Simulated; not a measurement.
NbRu3:

```
Ru Nb
1.0
     3.88511    0.00000    0.00000
     0.00000    3.88511    0.00000
     0.00000    0.00000    3.88511
Ru Nb
3 1
Direct
  0.50000 0.00000 0.50000
  0.50000 0.50000 0.00000
  0.00000 0.50000 0.50000
  0.00000 0.00000 0.00000
```

The cell comes from a database or a generator and needn't be the stable form of this composition.

Base run:

| Quantity | Value |
| --- | --- |
| Program | unnamed code |
| Functional | LDA |
| Potentials or basis | all-electron LAPW, scalar-relativistic |
| Cutoff | 241 eV |
| Density cutoff | 964 eV |
| Basis error allowed | 0.002 eV/atom |
| k mesh | 7 × 7 × 7 |
| Occupations | fermi-dirac, width 0.05 eV |
| Spin | no spin polarisation |

Its results: pressure -12.6 GPa.

The run is repeated on the same cell with these changes: functional from LDA to r2SCAN. What comes out?

Pressure -3.0 GPa.

Not every run made on this cell is shown here.

Wall time of the runs with 4 atoms in the input: LDA band structure, 21 s; r2SCAN band structure, 26 s. They ran on 2 threads of Arm Neoverse V2. This isn't a like-for-like benchmark. The hosts were shared, so the times are rough. The program was a development build.
